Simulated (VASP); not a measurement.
Cd2SeS:

```
Cd Se S
1.0
     4.29765    0.00000    0.00000
    -2.14883    3.72188    0.00000
     0.00000    0.00000    7.00787
Cd Se S
2 1 1
Direct
  0.33333 0.66667 0.00964
  0.00000 0.00000 0.49023
  0.33333 0.66667 0.62575
  0.00000 0.00000 0.12238
```

The cell comes from a database or a generator and needn't be the stable form of this composition.

Base run:

| Property | Result |
| --- | --- |
| Program | VASP 6.6.1 |
| Functional | LDA |
| Potentials or basis | VASP PAW LDA potentials, release 64 (Cd, Se, S) |
| Cutoff | 520 eV |
| k mesh | 8 × 8 × 4 |
| Occupations | gaussian, width 0.02 eV |
| Spin | no spin polarisation |

Its results: band gap on the k mesh 0.44 eV, direct; electronic dielectric tensor (diagonal) 14.81, 14.81, 10.99.

Question: The run is repeated on the same cell with these changes: functional from LDA to PBEsol; potentials or basis from VASP PAW LDA potentials, release 64 (Cd, Se, S) to VASP PAW PBE potentials, release 64 (Cd, Se, S). What comes out?

Answer: Band gap on the k mesh 0.56 eV, direct; electronic dielectric tensor (diagonal) 10.48, 10.48, 9.08.

Caveats: the gap is small at this level, which inflates the dielectric constant.

Timing: of two timed runs behind this (inputs of 4 atoms), the shorter took 7.2 min of wall time and the longer 8.9 min, on 4 MPI ranks of Intel Xeon 6975P-C (Granite Rapids). Launch command: `mpirun -np 4 vasp_std > vasp.out`. The hosts were shared with other jobs.
